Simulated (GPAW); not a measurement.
## AlP in GPAW: convergence with k mesh

Input of the first run (k mesh 2 × 2 × 2); the others differ in this setting and in those tied to it:

Contents of run.py:

```python
from ase import Atoms
from ase.dft.bandgap import bandgap
from ase.io import write
from ase.units import GPa
from gpaw import GPAW, PW

atoms = Atoms(['P', 'Al'],
              cell=[[0.0, 2.7255, 2.7255],
                    [2.7255, 0.0, 2.7255],
                    [2.7255, 2.7255, 0.0]],
              scaled_positions=[[0.76755, 0.748622, 0.730921],
                                [0.003879, -0.008762, -0.00151]],
              pbc=True)

calc = GPAW(mode=PW(600),
            xc='MGGA_X_R2SCAN+MGGA_C_R2SCAN',
            kpts={'size': (2, 2, 2), 'gamma': True},
            occupations={'name': 'fermi-dirac', 'width': 0.05},
            nbands=11,
            convergence={'density': 1e-05, 'energy': 1e-05},
            maxiter=100,
            txt='gpaw.txt')
atoms.calc = calc
energy = atoms.get_potential_energy()
forces = atoms.get_forces()
stress = atoms.get_stress()
calc.write('gs.gpw')
write('result.traj', atoms)
print(f'Energy: {energy:.6f} eV')
print('Forces (eV/A):')
print(forces.round(4))
print('Stress (GPa):', (stress / GPa).round(3))
print('Fermi level:', round(calc.get_fermi_level(), 4), 'eV')
print(f'Gap: {bandgap(calc)[0]:.4f} eV, direct: {bandgap(calc, direct=True)[0]:.4f} eV')
```

Potentials or basis: GPAW PAW data sets (gpaw-data 1.2.1), pw.

Run with:

```sh
$ OMP_NUM_THREADS=1 python run.py
```

The cell isn't the ideal one: atoms moved at random, drawn with an rms of 0.05 Å.

Hardware: 1 thread of Intel(R) Xeon(R) 6975P-C (Granite Rapids) (shared host).

| k mesh | energy less the tightest run, at zero smearing (meV/atom) | pressure (GPa) | largest force (eV/Å) | gap on the mesh (eV) | SCF cycles | CPU time (s) | peak memory (GiB) |
| --- | --- | --- | --- | --- | --- | --- | --- |
| 2 × 2 × 2 | 894.76 | 7.66 | 0.733 | 1.516 | 10 | 5.9 | 0.2 |
| 3 × 3 × 3 | 177.67 | 3.09 | 0.721 | 2.345 | 10 | 8.5 | 0.2 |
| 4 × 4 × 4 | 43.37 | 2.12 | 0.717 | 1.708 | 10 | 18 | 0.21 |
| 5 × 5 × 5 | 11.65 | 1.85 | 0.715 | 1.983 | 10 | 30 | 0.23 |
| 6 × 6 × 6 | 3.20 | 1.78 | 0.714 | 1.727 | 10 | 54 | 0.25 |
| 8 × 8 × 8 | 0.00 | 1.74 | 0.714 | 1.729 | 10 | 120 | 0.34 |

Against the tightest run, the pressure stays within 0.1 GPa from 6 × 6 × 6 on; the largest force stays within 0.005 eV/Å from 4 × 4 × 4 on; the gap on the mesh stays within 0.01 eV from 6 × 6 × 6 on. Not settled before the last step: the energy (to 1 meV/atom). Meshes of other sizes hit other points, so gaps and Fermi surfaces needn't settle smoothly. The tightest run that finished is the yardstick and may itself not be fully converged.

Caveat, for the tightest run too: the PAW data sets were made with another functional, which shifts forces and pressure a little.
